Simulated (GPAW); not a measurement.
Crystal: MgB2.

```
Mg B
1.0
     3.08500    0.00000    0.00000
    -1.54250    2.67169    0.00000
     0.00000    0.00000    3.52300
Mg B
1 2
Direct
  0.00000 0.00000 0.00000
  0.66667 0.33333 0.50000
  0.33333 0.66667 0.50000
```

```yaml
Program: GPAW 26.7.0
Task: relaxation of cell and atoms
Functional: PBEsol
Potentials_or_basis: PAW data sets generated in the run's folder for this functional
Cutoff: 800 eV
Basis: pw
k_mesh: 7 × 7 × 6
Occupations: fermi-dirac, width 0.05 eV
Spin: no spin polarisation
```

At the start: pressure -3.3 GPa; volume 9.68 Å³/atom.

Question: How do energy, volume and symmetry change on relaxing?

Answer: Over 3 steps the energy falls by 2.1 meV/atom and the volume is 9.48 Å³/atom (-2.0 %); space group P6/mmm (No. 191, to 0.05 Å).

The path:
```
step  energy change (eV)  largest force (eV/Å)  pressure (GPa)  volume (Å³)
   1              0.0000                0.0000           -3.27        29.04
   2             -0.0016                0.0000           -2.83        28.96
   3             -0.0062                0.0000            0.04        28.44
```

Final structure:
```
Mg B
1.0
     3.05892    0.00000    0.00000
    -1.52946    2.64910    0.00000
     0.00000    0.00000    3.51015
Mg B
1 2
Direct
  0.00000 0.00000 0.00000
  0.66667 0.33333 0.50000
  0.33333 0.66667 0.50000
```

Caveat: the real-space grid changes only in steps as the cell moves.

Run time: the PBEsol cell relaxation behind this (3 atoms in its input) took 85 s on one thread of Intel Xeon at 2.5 GHz (Skylake/Cascade Lake). The host was shared with other jobs, which can slow a run.
